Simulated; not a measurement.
**A sublattice moved along a line in AlNi**

Level of theory: DFT PBEsol, scalar-relativistic, plane waves, PAW. Settings: plane waves to 420 eV, k-mesh 20×20×20 (Γ-centred), Gaussian smearing 0.15 eV. No spin polarisation. A magnetic state may lie lower. Energies are free energies at this smearing, counted from the undisturbed cell; pressure is positive in compression.

The undisturbed cell (relaxed at this level; it needn't be the usual structure):

```xyz
2
Lattice="2.0213 -2.0213 0.0000 2.0213 2.0213 0.0000 0.0000 0.0000 2.8694" Properties=species:S:1:pos:R:3 pbc="T T T"
Al    0.0000    0.0000    0.0000
Ni    2.0213    0.0000    1.4347
```

Every Al atom is moved by x along the Cartesian unit vector (0.000, 0.000, 1.000); the cell and all other atoms stay fixed. The cell is metallic on the mesh throughout.

| x (Å) | ΔE (meV/cell) | force along x on the moved atoms (eV/Å) | pressure (GPa) |
| --- | --- | --- | --- |
| -0.3000 | 279.8 | 1.86 | 6.2 |
| -0.1500 | 70.0 | ? | ? |
| 0.0000 | 0.0 | 0.00 | 0.0 |
| 0.0375 | 4.4 | -0.23 | 0.1 |
| 0.0750 | 17.5 | ? | ? |
| 0.1125 | 39.4 | -0.70 | 0.9 |
| 0.1875 | 109.3 | -1.17 | 2.5 |
| 0.2250 | 157.5 | -1.40 | 3.5 |
| 0.2625 | 214.3 | -1.63 | 4.8 |

By symmetry 0.3000 repeats -0.3000, -0.2250 repeats 0.2250, 0.1500 repeats -0.1500, -0.0750 repeats 0.0750 in energy; the slope of the energy along the path changes sign there.

(1) Give the withheld values.

Answers

(1) force along x on the moved atoms (eV/Å) at x (Å) = -0.1500: 0.93; pressure (GPa) at x (Å) = -0.1500: 1.6; force along x on the moved atoms (eV/Å) at x (Å) = 0.0750: -0.47; pressure (GPa) at x (Å) = 0.0750: 0.4.

Cost: 9 runs of about 2.4 core-minutes in all, on Intel Xeon 6975P-C (Granite Rapids) (shared hosts).